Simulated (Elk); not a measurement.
Files that Elk wrote for ErBi, in atomic units. All numbers below come from DFT, PBE, all-electron APW+lo, Dirac cores, scalar-relativistic bands in Elk 11.2.3 with local patches.

```xyz
2
Lattice="0.0000 3.1305 3.1305 3.1305 0.0000 3.1305 3.1305 3.1305 0.0000" Properties=species:S:1:pos:R:3 pbc="T T T"
Er    3.1305    3.1305    3.1305
Bi    0.0000    0.0000    0.0000
```

The cell is the one relaxed in the Materials Project (mp-23245), not relaxed further here; entries there can be hypothetical.

Sampling and basis: a Γ-centred 8×8×8 k mesh, Fermi–Dirac smearing of 0.0544 eV, R·Kmax = 8 on the mean sphere radius, lmax = 10, spin-polarised from start moments Er1 up, ending with a cell moment of 2.62 μB; no run of a second program bears this one out, and levels, gaps and moments can depend on Elk's basis and start.

Where the f shell is localised, expect the real compound to differ from this run without U.

EVALCORE.OUT

```
Species :    1 (Er), atom :    1
 n =  1, l =  0, k =  1 :   -2105.803835    
 n =  2, l =  0, k =  1 :   -353.3384836    
 n =  2, l =  1, k =  1 :   -336.5009115    
 n =  2, l =  1, k =  2 :   -302.8043481    
 n =  3, l =  0, k =  1 :   -78.97044386    
 n =  3, l =  1, k =  1 :   -71.58966194    
 n =  3, l =  1, k =  2 :   -64.51232836    
 n =  3, l =  2, k =  2 :   -51.90330445    
 n =  3, l =  2, k =  3 :   -50.35687509    
 n =  4, l =  0, k =  1 :   -15.36175728    
 n =  4, l =  1, k =  1 :   -12.41230706    
 n =  4, l =  1, k =  2 :   -10.81726783    
 n =  4, l =  2, k =  2 :   -5.965613259    
 n =  4, l =  2, k =  3 :   -5.675270570    
Species :    2 (Bi), atom :    1
 n =  1, l =  0, k =  1 :   -3326.230348    
 n =  2, l =  0, k =  1 :   -596.7336099    
 n =  2, l =  1, k =  1 :   -573.2212040    
 n =  2, l =  1, k =  2 :   -487.9545387    
 n =  3, l =  0, k =  1 :   -143.7005005    
 n =  3, l =  1, k =  1 :   -133.0980607    
 n =  3, l =  1, k =  2 :   -114.0056015    
 n =  3, l =  2, k =  2 :   -96.67720680    
 n =  3, l =  2, k =  3 :   -92.63073348    
 n =  4, l =  0, k =  1 :   -32.65304702    
 n =  4, l =  1, k =  1 :   -28.04568953    
 n =  4, l =  1, k =  2 :   -23.34067479    
 n =  4, l =  2, k =  2 :   -15.86020747    
 n =  4, l =  2, k =  3 :   -14.98229044    
 n =  4, l =  3, k =  3 :   -5.275710197    
 n =  4, l =  3, k =  4 :   -5.073938851    
 n =  5, l =  0, k =  1 :   -5.354899854    
 n =  5, l =  1, k =  1 :   -3.759236764    
 n =  5, l =  1, k =  2 :   -2.853454522
```

LSJ.OUT

```
Expectation values are computed only over the muffin-tin
Species : 1 (Er)
 atom : 1
  L :   0.4671245166E-17  0.6978121867E-17  0.2220652725E-14
  S :    0.000000000       0.000000000       1.272362204    
  J :   0.4671245166E-17  0.6978121867E-17   1.272362204    
Species : 2 (Bi)
 atom : 1
  L :   0.6350989144E-18 -0.8831092154E-18  0.2218447051E-15
  S :    0.000000000       0.000000000      0.6966813869E-02
  J :   0.6350989144E-18 -0.8831092154E-18  0.6966813869E-02
```

LINENGY.OUT

```
Species : 1 (Er), atom : 1
 APW functions :
  l = 0, energy derivative = 0 :   0.1500000000    
  l = 1, energy derivative = 0 :   0.1500000000    
  l = 2, energy derivative = 0 :   0.1500000000    
  l = 3, energy derivative = 0 :   0.1500000000    
  l = 4, energy derivative = 0 :   0.1500000000    
  l = 5, energy derivative = 0 :   0.1500000000    
  l = 6, energy derivative = 0 :   0.1500000000    
  l = 7, energy derivative = 0 :   0.1500000000    
  l = 8, energy derivative = 0 :   0.1500000000    
  l = 9, energy derivative = 0 :   0.1500000000    
  l = 10, energy derivative = 0 :   0.1500000000    
 local-orbital functions :
  l.o. = 1, l = 0, energy derivative = 0 :   0.1500000000    
  l.o. = 1, l = 0, energy derivative = 1 :   0.1500000000    
  l.o. = 2, l = 1, energy derivative = 0 :   0.1500000000    
  l.o. = 2, l = 1, energy derivative = 1 :   0.1500000000    
  l.o. = 3, l = 2, energy derivative = 0 :   0.1500000000    
  l.o. = 3, l = 2, energy derivative = 1 :   0.1500000000    
  l.o. = 4, l = 3, energy derivative = 0 :   0.1500000000    
  l.o. = 4, l = 3, energy derivative = 1 :   0.1500000000    
  l.o. = 5, l = 3, energy derivative = 0 :   0.1500000000    
  l.o. = 5, l = 3, energy derivative = 0 :   0.1798842078    
  l.o. = 6, l = 0, energy derivative = 0 :   0.1500000000    
  l.o. = 6, l = 0, energy derivative = 0 :   -1.566215349    
  l.o. = 7, l = 1, energy derivative = 0 :   0.1500000000    
  l.o. = 7, l = 1, energy derivative = 0 :  -0.6090676579    
  l.o. = 8, l = 3, energy derivative = 0 :   0.1500000000    
  l.o. = 8, l = 3, energy derivative = 1 :   0.1500000000    
  l.o. = 8, l = 3, energy derivative = 2 :   0.1500000000    
Species : 2 (Bi), atom : 1
 APW functions :
  l = 0, energy derivative = 0 :   0.1500000000    
  l = 1, energy derivative = 0 :   0.1500000000    
  l = 2, energy derivative = 0 :   0.1500000000    
  l = 3, energy derivative = 0 :   0.1500000000    
  l = 4, energy derivative = 0 :   0.1500000000    
  l = 5, energy derivative = 0 :   0.1500000000    
  l = 6, energy derivative = 0 :   0.1500000000    
  l = 7, energy derivative = 0 :   0.1500000000    
  l = 8, energy derivative = 0 :   0.1500000000    
  l = 9, energy derivative = 0 :   0.1500000000    
  l = 10, energy derivative = 0 :   0.1500000000    
 local-orbital functions :
  l.o. = 1, l = 0, energy derivative = 0 :   0.1500000000    
  l.o. = 1, l = 0, energy derivative = 1 :   0.1500000000    
  l.o. = 2, l = 1, energy derivative = 0 :   0.1500000000    
  l.o. = 2, l = 1, energy derivative = 1 :   0.1500000000    
  l.o. = 3, l = 2, energy derivative = 0 :   0.1500000000    
  l.o. = 3, l = 2, energy derivative = 1 :   0.1500000000    
  l.o. = 4, l = 2, energy derivative = 0 :   0.1500000000    
  l.o. = 4, l = 2, energy derivative = 0 :  -0.5645254480    
  l.o. = 5, l = 0, energy derivative = 0 :   0.1500000000    
  l.o. = 5, l = 0, energy derivative = 0 :   0.2313686952E-01
```

The reference level, the Fermi level, lies at 0.22315 Ha. How far below it, in eV, is the 4s level of the first atom?

424.09 eV.

Cost: the Elk run behind this (2 atoms in its input) took 5.6 min on one thread of Arm Neoverse N1. Command: `OMP_NUM_THREADS=1 elk`. The host was shared with other jobs.
